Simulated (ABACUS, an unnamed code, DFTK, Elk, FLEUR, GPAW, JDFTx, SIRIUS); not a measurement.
# Li2Se: 9 runs at one level of theory

```
Se Li
1.0
     0.00000    3.00250    3.00250
     3.00250    0.00000    3.00250
     3.00250    3.00250    0.00000
Se Li
1 2
Direct
  0.00000 0.00000 0.00000
  0.75000 0.75000 0.75000
  0.25000 0.25000 0.25000
```

Alike in all runs: task equation of state; functional PBEsol; k mesh 8 × 8 × 8; occupations fermi-dirac, width 0.05 eV; no spin polarisation; no spin-orbit coupling.

```
                                        program and potentials  plane-wave cutoff (eV)  notes  equilibrium volume (Å³/atom)  bulk modulus (GPa)
   ABACUS, PseudoDojo NC SR 0.4.1 PBEsol standard, plane waves                    1184      -                         17.51                35.2
                         Elk, all-electron APW+lo, large basis                       -      -                         17.51                35.1
JDFTx, PseudoDojo-SR-PBEsol-0.4.1-standard with smoothed tails                    1170      -                         17.51                35.2
            DFTK, PseudoDojo SR PBEsol 0.4.1 standard (PBEsol)                    1170      -                         17.51                35.2
             GPAW, PAW data sets generated for this functional                     800      -                         17.59                35.1
               unnamed, all-electron LAPW, scalar-relativistic                       -      -                         17.50                35.1
SIRIUS, PseudoDojo 0.4.1 PBEsol standard (scalar relativistic)                    1177      -                         17.51                35.2
                 SIRIUS, all-electron FP-LAPW, apw+lo standard                       -      -                         17.50                35.8
                                    FLEUR, all-electron, FLAPW                       -      -                         17.50                35.2
```

The equilibrium volume spans 17.50 (SIRIUS, all-electron FP-LAPW, apw+lo standard) to 17.59 Å³/atom (GPAW, PAW data sets generated for this functional), with all-electron results at 17.50 to 17.51. The bulk modulus spans 35.1 (GPAW, PAW data sets generated for this functional) to 35.8 GPa (SIRIUS, all-electron FP-LAPW, apw+lo standard), with all-electron results at 35.1 to 35.8.

The functional is the same throughout but for its coding, so the spread measures potentials, basis and numerics; runs on potential files found faulty are left out.

Wall time with 3 atoms in the input: PBEsol equation of state in the unnamed code, 15 s on 2 threads. The hosts were shared, so the times are rough. The unnamed code was a development build.
